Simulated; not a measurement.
# LaS (rocksalt): zero-pressure volume and bulk modulus with PBEsol

Aim: take the cell of LaS (rocksalt) to zero pressure with PBEsol, then fit an equation of state.

Computed with an electronic-structure code (DFT PBEsol, scalar-relativistic, plane waves, PAW, unless a step's input says otherwise).

1 further run of the same task is left out (it didn't finish).

**1. Starting point**

The structure is cubic, space group Fm-3m (No. 225). The conventional cell has a = 5.842 Å, b = 5.842 Å, c = 5.842 Å, α = 90.00°, β = 90.00°, γ = 90.00°. Around La (site symmetry m-3m) lie 6 S at 2.92 Å. Around S (site symmetry m-3m) lie 6 La at 2.92 Å.

Structure file:

```
La S
1.0
     0.00000    2.92100    2.92100
     2.92100    0.00000    2.92100
     2.92100    2.92100    0.00000
La S
1 1
Cartesian
  2.9210 2.9210 2.9210
  0.0000 0.0000 0.0000
```

At PBE, an earlier run found 1.78 GPa for this cell of 24.923 Å³/atom (8×8×8 mesh), no gap.

**2. At the given cell**

Contents of input.yaml:

```yaml
crystal:
  lattice:
    - [0.0, 2.9210009391, 2.9210009391]
    - [2.9210009391, 0.0, 2.9210009391]
    - [2.9210009391, 2.9210009391, 0.0]
  atoms:
    - { symbol: La, position: [0.5, 0.5, 0.5] }
    - { symbol: S, position: [0.0, 0.0, 0.0] }
basis:
  ecutwfc: 420
  ecutrho_ratio: 4
kpoints:
  mp_grid: { grid: [8, 8, 8] }
hamiltonian:
  xc: pbesol
scf:
  occupations: { method: gaussian, width: 0.05 }
output:
  forces: true
  stress: true
  eigenvalues: true
```

Started as:

```console
$ dft run input.yaml --threads 4 --pin off --max-ram 6144MiB --backend cpu --events-out ev --progress --plain --runs-dir out
```

Further steps of the session: A step to a new volume; A step to a new volume; Volume × 0.98 of the new zero; Volume × 1.02 of the new zero; Volume × 0.96 of the new zero; Volume × 1.04 of the new zero.

Before running it: what results should come out? Wanted: V0; B0; gap on the mesh.

The runs gave:

```
       quantity           value
             V0  24.468 Å³/atom
             B0          90 GPa
gap on the mesh    none (metal)
    time in all           3.2 s
```

PBEsol puts the minimum at 24.47 Å³/atom, -1.8 % from the cell given, which stood at 1.8 GPa under PBE, with a bulk modulus of 90 GPa. A measured lattice constant a of LaS is 5.852 Å (powder; “Elastic constants and high-pressure structural transitions in lanthanum monochalcogenides from experiment and theory”, 2007, arxiv:cond-mat/0701778); the calculated 5.806 Å misses it by -0.8 %. The calculation is for 0 K without zero-point motion. The PAW datasets were made for PBE. Spin polarisation wasn't allowed in this run.

**Sources of the measured values.**

Synchrotron X-ray diffraction on LaS powder at ambient pressure gives a cubic lattice constant of 5.852 Å [5]. A polycrystalline, partly amorphous film about 1 micron thick, grown on Si(100) by pulsed laser deposition at 100 °C, gives 5.863 ± 0.007 Å by X-ray diffraction, which its source calls close to the bulk value of 5.857 ± 0.002 Å [4]. The powder value is the better reference for the bulk crystal. Compiled densities are 5.61 g/cm³ (X-ray, from work of 1964) [7], 5.75 g/cm³ [6] and 5.86 g/cm³ (X-ray, from work of 1957) [8]. The powder lattice constant implies about 5.7 g/cm³, so the first is about 1% low and the last, about 3% high, is doubtful. The compiled linear thermal expansion coefficient is 11.6 × 10⁻⁶ /K at room temperature [3]. Under pressure, powder in a diamond anvil cell transforms from the NaCl type to the CsCl type at 27–28 GPa, as seen by synchrotron diffraction [5].

Raman scattering at 295 K, excited at 488 nm in a polycrystalline film on InP(100), shows a disorder-induced acoustic peak at about 86 cm⁻¹ and a shoulder at about 108 cm⁻¹ [4]. With the help of neutron-measured phonon dispersion, the peak is assigned primarily to transverse and longitudinal acoustic phonons at X and K, and the shoulder mainly to those at L [4]. Both therefore belong beside calculated zone-boundary acoustic frequencies, not zone-centre modes. Reference works give a standard formation enthalpy of −456.0 kJ/mol [1, 2], a standard entropy of 73.2 J/(mol K) [2] and a molar heat capacity of 59.0 J/(K mol) at 298.15 K [1]. The heat capacity is doubtful, as it lies well above the Dulong–Petit limit of roughly 50 J/(K mol) for two atoms per formula unit, and LaS has no 4f electrons to account for the excess. Rare-earth monosulfides can depart from 1:1 stoichiometry, and these compiled figures are not fine tests of a calculation.

Sources

[1] a printed reference work, on standard thermochemical properties of inorganic substances
[2] a printed reference work, on standard thermodynamic properties of inorganic substances
[3] a printed reference work, on thermal expansion coefficients of inorganic crystals
[4] "Rare-earth monosulfides as durable and efficient cold cathodes" (2011, arXiv:1107.2547)
[5] "Elastic constants and high-pressure structural transitions in lanthanum monochalcogenides from experiment and theory" (2007, arXiv:cond-mat/0701778)
[6] a printed reference work, on gas porosity and non-metallic inclusions in castings
[7] a printed reference work, on densities of silicides, phosphides and sulfides
[8] a printed reference work, on densities of refractory silicides, phosphides and sulfides

“Elastic constants and high-pressure structural transitions in lanthanum monochalcogenides from experiment and theory”, 2007, arxiv:cond-mat/0701778 reports, for a powder of LaS: lattice constant a 5.852 Å.

Wall-clock times with 2 atoms in the input, where recorded: PBEsol single point (7 runs), 0.46 to 0.47 s each; PBE single point, 0.87 s. They ran on 4 threads of Arm Neoverse V2. Each time covers all that its run computed. The hosts were shared, and the program was a development build.
